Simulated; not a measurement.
Crystal: ZrSiS.

```
Zr S Si
1.0
     3.54400    0.00000    0.00000
     0.00000    3.54400    0.00000
     0.00000    0.00000    8.05500
Zr S Si
2 2 2
Direct
  0.50000 0.00000 0.72750
  0.00000 0.50000 0.27250
  0.50000 0.00000 0.37800
  0.00000 0.50000 0.62200
  0.50000 0.50000 0.00000
  0.00000 0.00000 0.00000
```

```yaml
Program: an electronic-structure code
Task: relaxation of cell and atoms
Functional: BLYP
Dispersion: D4
Potentials_or_basis: built-in PAW
Cutoff: "420 eV (not typed: the program's choice for these potentials)"
k_mesh: 8 × 8 × 4
Occupations: fermi-dirac, width 0.05 eV
Spin: no spin polarisation
```

At the start: volume 16.86 Å³/atom.

Q: Where does the relaxation end?

A: It ends after 6 steps and the volume is 17.17 Å³/atom (+1.8 %); space group P4/nmm (No. 129, to 0.05 Å).

The path:
```tsv
step	energy change (eV)	largest force (eV/Å)	volume (Å³)
1	0.0000	0.3775	101.17
2	-0.0103	0.3731	103.89
3	-0.0216	0.0588	103.30
4	-0.0222	0.0281	102.95
5	-0.0223	0.0028	103.02
6	-0.0227	0.0028	103.02
```

Final structure:
```yaml
crystal:
  lattice:
    - [3.55916, 0.00000, 0.00000]
    - [0.00000, 3.55916, 0.00000]
    - [0.00000, 0.00000, 8.13254]
  atoms:
    - { symbol: Zr, position: [0.50000, 0.00000, 0.73144] }
    - { symbol: Zr, position: [0.00000, 0.50000, 0.26856] }
    - { symbol: S, position: [0.50000, 0.00000, 0.37723] }
    - { symbol: S, position: [0.00000, 0.50000, 0.62277] }
    - { symbol: Si, position: [0.50000, 0.50000, 0.00000] }
    - { symbol: Si, position: [0.00000, 0.00000, 0.00000] }
```

Caveat: the plane-wave basis is chosen anew once the cell has moved, so the energies of steps on either side of that aren't comparable; pairwise dispersion overbinds metals, which lowers pressure and volume; the PAW data sets come from PBE, with cores solved anew for the run's functional, which leaves a small shift of forces and pressure.

The BLYP+D4 cell relaxation behind this (6 atoms in its input) needed 14 s (wall time) on 2 threads of Intel Xeon 6975P-C (Granite Rapids), with a peak memory of 0.51 GiB. The command was `dft run input.yaml --threads 2 --pin off --max-ram 5632MiB --backend cpu --events-out ev --progress --plain --runs-dir out`. The host was shared, so the time is rough. The program was a development build.
